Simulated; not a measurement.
CdTe (P6_3mc) from a database of computed structures, relaxed with r2SCAN. The symmetry is P6_3mc (No. 186, hexagonal); conventional cell a = 4.634 Å, c = 7.596 Å, 35.32 Å³ an atom. Around Cd lie 4 Te at 2.84 Å; around Te lie 4 Cd at 2.84 Å.

The axes x, y and z are those of this cell:
```xyz
4
Lattice="2.3174 -4.0125 0.0000 2.3174 4.0125 0.0000 0.0000 0.0000 7.5962" Properties=species:S:1:pos:R:3 pbc="T T T"
Cd    2.3174   -2.6759    7.5982
Cd    2.3174    2.6759    3.8001
Te    2.3174    2.6741    6.6447
Te    2.3174   -2.6741    2.8466
```

Unstrained: The PBE gap is direct at Γ: 0.696 eV. The r2SCAN gap is direct at Γ: 1.208 eV. With HSE06 the gap is 1.547 eV and direct, at Γ. Meshes: PBE 6×6×4, r2SCAN 6×6×4, HSE06 6×6×2. Strains are changes of length per length. After each strain the atoms were relaxed again with r2SCAN within the symmetry that the strain leaves, so tilts or polar shifts that break it weren't tested; points keep the names that they have in the unstrained zone. No spin polarisation and no zero-point or thermal motion.

Question: Apply uniaxial +1.93 % along y, other directions held. How far does the gap move, against the unstrained cell?

Answer: PBE: the gap goes from 0.696 to 0.619 eV (-0.077 eV); with r2SCAN the top three valence levels at Γ, grouped 2+1 from the top over 66 meV, become 1+1+1 over 70 meV. r2SCAN: the gap goes from 1.208 to 1.127 eV (-0.081 eV). HSE06: the gap goes from 1.547 to 1.462 eV (-0.085 eV). The r2SCAN energy rises by 2.5 meV an atom.

Question: Apply isotropic -3.73 % on every length. How far does the gap move, against the unstrained cell?

Answer: PBE: the gap goes from 0.696 to 1.059 eV (+0.363 eV); with r2SCAN the top three valence levels at Γ, grouped 2+1 from the top over 66 meV, become 2+1 over 86 meV. r2SCAN: the gap goes from 1.208 to 1.598 eV (+0.390 eV). HSE06: the gap goes from 1.547 to 1.953 eV (+0.406 eV). The r2SCAN energy rises by 62.5 meV an atom.

Question: For epitaxial +2.02 % in the xy plane, how far does the free direction move, and what happens to the gap?

Answer: The normal strain at zero normal stress is -1.58 %, 0.78 of the in-plane strain with the sign turned. PBE: the gap goes from 0.696 to 0.594 eV (-0.102 eV); with r2SCAN the top three valence levels at Γ, grouped 2+1 from the top over 66 meV, become 1+2 over 88 meV. r2SCAN: the gap goes from 1.208 to 1.101 eV (-0.107 eV). HSE06: the gap goes from 1.547 to 1.439 eV (-0.108 eV).

Question: Apply uniaxial -5.01 % along x, other directions held. How far does the gap move, against the unstrained cell?

Answer: PBE: the gap goes from 0.696 to 0.658 eV (-0.038 eV). r2SCAN: the gap goes from 1.208 to 1.169 eV (-0.039 eV). HSE06: the gap goes from 1.547 to 1.514 eV (-0.033 eV). The r2SCAN energy rises by 17.0 meV an atom.

Spin-orbit coupling is left out, which matters wherever the heavy atoms make up the band edges.

The meshes of the hybrids are coarse, so their gaps aren't converged to the digits shown.

The splittings at Γ are without spin-orbit coupling, which regroups them where it is of like size or larger.

Wall-clock times with 4 atoms in the input: PBE single point (5 runs), 6.9 to 7.6 s each; r2SCAN single point (5 runs), 12 to 14 s each; HSE06 single point (5 runs), 2 to 2.5 min each. They ran on 4 threads of Arm Neoverse V2. Launch command: `dft run input.yaml --threads 4 --pin off --max-ram 4608MiB --backend cpu --events-out ev --progress --plain --runs-dir out`. Each time covers all that its run computed. The hosts were shared with other jobs. The program was a development build.
